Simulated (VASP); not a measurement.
ZrSiO4 (Zircon), 12 atoms in the cell. It takes space group I4_1/amd (No. 141, tetragonal). Conventional cell: a = 6.607 Å, b = 6.607 Å, c = 5.982 Å, α = 90.00°, β = 90.00°, γ = 90.00°. Zr (site symmetry -4m2) is surrounded by 8 O at 2.13 to 2.27 Å. Si (site symmetry -4m2) is surrounded by 4 O at 1.62 Å. O (site symmetry m) is surrounded by 1 Si at 1.62 Å. 

| Item | Value |
| --- | --- |
| Program | VASP 6.6.1 |
| Task | relaxation of cell and atoms |
| Functional | RPBE |
| Potentials or basis | VASP PAW PBE potentials, release 64 (Zr_sv, Si, O) |
| Cutoff | 600 eV |
| k mesh | 5 × 5 × 5 |
| Occupations | fermi-dirac, width 0.05 eV |
| Spin | no spin polarisation |
| Further INCAR settings | ALGO = Fast; EDIFF = 1e-06; IBRION = 2; EDIFFG = -0.02; NSW = 40; ISIF = 3 |

Potentials or basis: VASP PAW PBE potentials, release 64 (Zr_sv, Si, O).

Launch:

```bash
$ cat potpaw_PBE.64/Zr_sv/POTCAR potpaw_PBE.64/Si/POTCAR potpaw_PBE.64/O/POTCAR > POTCAR
$ mpirun -np 1 vasp_std > vasp.out
```

Hardware: 1 thread of Intel(R) Xeon(R) Platinum 8488C (Sapphire Rapids) (shared host).

Problem. Estimate the wall time of this run.

Solution. It took 18 min on 1 thread of Intel(R) Xeon(R) Platinum 8488C (Sapphire Rapids), with other jobs on the host, peak memory 0.41 GiB. Counts: scf iterations 108, k points 18, ion steps 10.
